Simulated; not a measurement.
BiO, 2 atoms in the cell. The typed cell holds 2 atoms: a = 3.884 Å, b = 3.884 Å, c = 3.884 Å, α = 61.99°, β = 61.99°, γ = 61.99°. The cell comes from a database or a generator and needn't be the stable form of this composition. The cell isn't the ideal one: atoms moved at random, drawn with an rms of 0.05 Å.

| Quantity | Value |
| --- | --- |
| Program | unnamed code |
| Task | single point |
| Functional | PBEsol |
| Potentials or basis | built-in PAW |
| Cutoff | 420 eV (not typed: the program's choice for these potentials) |
| k mesh | 8 × 8 × 8 |
| Occupations | fermi-dirac, width 0.05 eV |
| Spin | no spin polarisation |

Potentials or basis: built-in PAW.

The run is started by

```console
$ dft run input.yaml --threads 2 --pin off --max-ram 5632MiB --backend cpu --events-out ev --progress --plain --runs-dir out
```

Hardware: 2 threads of Intel(R) Xeon(R) 6975P-C (Granite Rapids), with other jobs on the host.

Q: How long does it take, and how much memory?

A: Wall time 8.6 s on 2 threads of Intel(R) Xeon(R) 6975P-C (Granite Rapids), with other jobs on the host, peak memory 0.5 GiB. Counts: scf iterations 7, plane waves 857, k points 260, bands 15.
